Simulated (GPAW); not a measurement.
TiPd:

```
CELL_PARAMETERS angstrom
2.81471 0.00000 0.00000
0.00000 2.81471 0.00000
0.00000 0.00000 3.86576
ATOMIC_POSITIONS crystal
Pd 0.50000 0.50000 0.50000
Ti 0.00000 0.00000 0.00000
```

The cell comes from a database or a generator and needn't be the stable form of this composition.

Base run:

| Property | Result |
| --- | --- |
| Program | GPAW 26.7.0 |
| Functional | PBEsol |
| Potentials or basis | PAW data sets generated in the run's folder for this functional |
| Cutoff | 600 eV |
| Basis | pw |
| k mesh | 8 × 8 × 6 |
| Occupations | fermi-dirac, width 0.05 eV |
| Spin | no spin polarisation |

Its results: pressure -3.8 GPa.

Question: The run is repeated on the same cell with these changes: functional from PBEsol to LDA; potentials or basis from PAW data sets generated in the run's folder for this functional to the program's PAW data sets (release 1.2.1) made for this functional. What comes out?

Answer: Pressure -9.1 GPa.

Not every run made on this cell is shown here.

Wall time of the runs with 2 atoms in the input: LDA band structure, 60 s; PBEsol band structure, 67 s. They ran on one thread of Arm Neoverse V1. Each time covers all that its run computed. The hosts were shared with other jobs.
